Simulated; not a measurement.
# GeI2: a single-point run

The task is a single-point run on GeI2. The structure is shown as the input types it.

The COD entry's cell or inner coordinates are ideal or old and differ from later refinements, so a difference from it is no clean test against experiment.

Computed with an electronic-structure code (density functional or hybrid calculation with the settings of its input, plane waves (as first typed), unless a step's input says otherwise).

2 further runs of the same task are left out: 2 that didn't finish.

**1. The starting structure**

Symmetry: P-3m1, No. 164, trigonal system. The conventional cell has a = 4.224 Å, b = 4.224 Å, c = 6.883 Å, α = 90.00°, β = 90.00°, γ = 120.00°. Ge (site symmetry -3m) has 6 I at 3.00 Å as nearest neighbours. I (site symmetry 3m) is surrounded by 3 Ge at 3.00 Å.

Structure file:

```xyz
3
Lattice="4.2244 0.0000 0.0000 -2.1122 3.6585 0.0000 0.0000 0.0000 6.8833" Properties=species:S:1:pos:R:3 pbc="T T T"
Ge    0.0000    0.0000    0.0000
I     0.0000    2.4390    1.7464
I     2.1122    1.2195    5.1369
```

**2. Running it**

input.yaml

```yaml
crystal:
  lattice:
    - [4.2244272762, 0.0, 0.0]
    - [-2.1122136381, 3.6584613377, 0.0]
    - [0.0, 0.0, 6.8833111203]
  atoms:
    - { symbol: Ge, position: [0.0, 0.0, 0.0] }
    - { symbol: I, position: [0.3333333333, 0.6666666667, 0.2537184242] }
    - { symbol: I, position: [0.6666666667, 0.3333333333, 0.7462815758] }
kpoints:
  mp_grid: { grid: [6, 6, 4] }
hamiltonian:
  xc: pbe
scf:
  occupations: { method: cold, width: 1.5 }
  n_extra_bands: 4
output:
  forces: true
  stress: true
  eigenvalues: true
```

On the command line:

```bash
dft run input.yaml --threads 4 --pin off --max-ram 3686MiB --backend cpu --events-out ev --progress --plain --runs-dir out
```

Q: Will this input give a usable result? If not, why, and what should change?

The run converged and reported no error. Convergence says nothing about whether the input makes sense.

The suspect setting: scf.occupations.method is cold; scf.occupations.width is 1.5. The width is far wider than usual, so occupations near the Fermi level are blurred and the entropy term grows.

Run again and compare: delete scf.occupations.width (the default then holds) and set scf.occupations.method to fixed.

Time and hardware: two timed runs behind this (inputs of 3 atoms) took 1.4 s of wall time each, on 4 threads of Arm Neoverse V1. For example: PBE single point, 1.4 s. The hosts were shared, so the times are rough. The program was a development build.
